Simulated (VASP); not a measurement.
Runs of VASP 6.6.1 on Mg3Sb2. The structure is trigonal, space group P-3m1 (No. 164). Conventional cell: a = 4.582 Å, b = 4.582 Å, c = 7.244 Å, α = 90.00°, β = 90.00°, γ = 120.00°. Sb (site symmetry 3m) has 7 Mg at 2.82 to 3.15 Å as nearest neighbours. Around Mg (site symmetry -3m) lie 6 Sb at 3.15 Å. Mg (site symmetry 3m) has 4 Sb at 2.82 to 2.86 Å as nearest neighbours. 

```tsv
task	level	spin	cell	k mesh	cutoff (eV)	smearing	gap on the mesh (eV)	pressure (GPa)	relaxed volume (Å³/atom)	largest force (eV/Å)
relaxation of cell and atoms	BLYP	off	relaxed	7 × 7 × 4	600	fermi-dirac 0.05 eV	0.29	0.0	27.94	0.02
single point	PBE	off	as given	7 × 7 × 4	520	gaussian 0.011 eV	0.34	1.0	-	0.50
relaxation of cell and atoms	RPBE	off	relaxed	7 × 7 × 4	600	fermi-dirac 0.05 eV	(b)	0.0	27.34	-
band structure	revPBE	off	as given	7 × 7 × 4	520	fermi-dirac 0.05 eV	0.40	1.9	-	0.53
band structure	BLYP	off	as given	7 × 7 × 4	520	fermi-dirac 0.05 eV	0.39	-	-	-
relaxation of cell and atoms	revPBE	off	relaxed	7 × 7 × 4	600	fermi-dirac 0.05 eV	0.22	0.0	(a)	-
band structure	PW91	off	as given	7 × 7 × 4	520	fermi-dirac 0.05 eV	0.37	-	-	-
band structure	RPBE	off	as given	7 × 7 × 4	520	fermi-dirac 0.05 eV	0.41	-	-	-
```

Alike in all rows: potentials or basis VASP PAW PBE potentials, release 64 (Sb, Mg).

Problem. Fill in the values left out.

Solution. (a) 27.18; (b) 0.23.

Caveats: spin-orbit coupling is left out, which moves the levels of the heavy elements; the PAW data sets were made with another functional, which shifts forces and pressure a little (some runs); an odd mesh through Γ misses points on the zone boundary, where band edges often lie (some runs); the mesh misses the band edges, which the band path finds closer together (some runs).

A k mesh can miss the band edges, and the runs leave out spin-orbit coupling on Sb.

Cost: 8 timed runs behind this (inputs of 5 atoms) took 31 s to 4.1 min of wall time each (median 2.4 min), on one MPI rank of AMD EPYC 9R45 (Zen 5). Among them: PBE single point, 31 s; revPBE band structure, 64 s; revPBE cell relaxation, 2.4 min; RPBE band structure, 2.4 min; RPBE cell relaxation, 2.7 min; BLYP cell relaxation, 4.1 min. Launch command: `mpirun -np 1 vasp_std > vasp.out`. This isn't a like-for-like benchmark. The hosts were shared with other jobs, which can slow a run.
